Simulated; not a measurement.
PtS2:

```
Pt S
1.0
     3.54320    0.00000    0.00000
    -1.77160    3.06850    0.00000
     0.00000    0.00000    5.03880
Pt S
1 2
Cartesian
  0.0000 0.0000 0.0000
  1.7716 1.0228 3.8950
  0.0000 2.0457 1.1438
```

| Quantity | Value |
| --- | --- |
| Program | unnamed code |
| Task | relaxation of cell and atoms |
| Functional | revPBE |
| Potentials or basis | built-in PAW |
| Cutoff | 420 eV (not typed: the program's choice for these potentials) |
| k mesh | 9 × 9 × 5 |
| Occupations | fermi-dirac, width 0.05 eV |
| Spin | no spin polarisation |

At the start: volume 18.26 Å³/atom.

Where does the relaxation end?

It ends after 26 steps and the volume is 29.45 Å³/atom (+61.3 %); space group P-3m1 (No. 164, to 0.05 Å).

The path:
| step | energy change (eV) | largest force (eV/Å) | volume (Å³) |
| --- | --- | --- | --- |
| 1 | 0.0000 | 1.3038 | 54.78 |
| 2 | -0.2268 | 0.0259 | 60.26 |
| 3 | -0.2626 | 0.0066 | 62.86 |
| 4 | -0.2840 | 0.0461 | 64.86 |
| 5 | -0.2845 | 0.1386 | 67.43 |
| 6 | -0.2877 | 0.0003 | 66.57 |
| 7 | -0.3068 | 0.0047 | 66.57 |
| 8 | -0.3194 | 0.0249 | 68.47 |
| 9 | -0.3319 | 0.0347 | 71.11 |
| 10 | -0.3389 | 0.0031 | 73.96 |
| 11 | -0.3391 | 0.0281 | 75.69 |
| 12 | -0.3395 | 0.0001 | 75.35 |
| 13 | -0.3395 | 0.0012 | 75.25 |
| 14 | -0.3453 | 0.0010 | 75.25 |
| 15 | -0.3479 | 0.0043 | 76.68 |
| 16 | -0.3509 | 0.0330 | 79.48 |
| 17 | -0.3520 | 0.0160 | 82.04 |
| 18 | -0.3519 | 0.0044 | 82.72 |
| 19 | -0.3519 | 0.0043 | 82.52 |
| 20 | -0.3540 | 0.0052 | 82.52 |
| 21 | -0.3544 | 0.0044 | 83.43 |
| 22 | -0.3548 | 0.0195 | 86.21 |
| 23 | -0.3546 | 0.0250 | 88.56 |
| 24 | -0.3547 | 0.0050 | 88.18 |
| 25 | -0.3547 | 0.0001 | 88.34 |
| 26 | -0.3557 | 0.0006 | 88.34 |

Final structure:
```
Pt S
1.0
     3.59494    0.00000    0.00000
    -1.79747    3.11331    0.00000
     0.00000    0.00000    7.89308
Pt S
1 2
Direct
  0.00000 0.00000 0.00000
  0.66667 0.33333 0.84429
  0.33333 0.66667 0.15571
```

Caveat: the volume moved by over 15 %; the plane-wave basis is chosen anew once the cell has moved, so the energies of steps on either side of that aren't comparable; this functional lacks dispersion, which binds the layers, so the pressure and a relaxed spacing across them are unreliable, and here the layers came unbound; the volume moved by +61 % from the deposited cell, more than functionals usually miss; the PAW data sets come from PBE, with cores solved anew for the run's functional, which leaves a small shift of forces and pressure.

Time and hardware: the revPBE cell relaxation behind this (3 atoms in its input) took 28 s (wall time) on 2 threads of Intel Xeon Platinum 8488C (Sapphire Rapids), with a peak memory of 0.46 GiB. The command was `dft run input.yaml --threads 2 --pin off --max-ram 5632MiB --backend cpu --events-out ev --progress --plain --runs-dir out`. The host was shared, so the time is rough. The program was a development build.
